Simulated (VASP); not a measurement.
## YTl under changes of volume

One of the cells (26.916 Å³/atom); the others are scaled copies at fixed shape and fractional positions:

```xyz
2
Lattice="3.7758 0.0000 0.0000 0.0000 3.7758 0.0000 0.0000 0.0000 3.7758" Properties=species:S:1:pos:R:3 pbc="T T T"
Tl    0.0000    0.0000    0.0000
Y     1.8879    1.8879    1.8879
```

| Property | Result |
| --- | --- |
| Program | VASP 6.6.1 |
| Functional | PBE |
| Potentials or basis | VASP PAW PBE potentials, release 64 (Tl_d, Y_sv) |
| Cutoff | 520 eV |
| k mesh | 7 × 7 × 7 |
| Occupations | fermi-dirac, width 0.05 eV |
| Spin | no spin polarisation |

```csv
volume (Å³/atom),energy over the lowest point (meV/atom),pressure (GPa)
24.805,51.58,6.9
25.333,31.78,5.2
25.861,?,?
26.916,1.88,1.1
27.444,0.00,0.0
27.972,1.48,-1.0
```

Question: What does the run at 25.861 Å³/atom give?

Answer: Energy over the lowest point 17.29 meV/atom; pressure 3.7 GPa.

Worked out: A Birch-Murnaghan fit of order 3 (a polynomial in V^(-2/3)) to the other rows has its minimum at 27.47 Å³/atom with B0 = V·E''(V) = 52 GPa and B' = 5.0. It gives 17.27 meV/atom at 25.861 Å³/atom, against the run's 17.29, and -dE/dV = 3.7 GPa, against 3.7.

Energies are extrapolated to zero smearing.

Cost: 6 timed runs behind this (PBE equation of state; inputs of 2 atoms) needed 29 to 41 s of wall time each (median 35 s), on one MPI rank of AMD EPYC 7R43 (Zen 3). Launch command: `mpirun -np 1 vasp_std > vasp.out`. The hosts were shared with other jobs, which can slow a run.
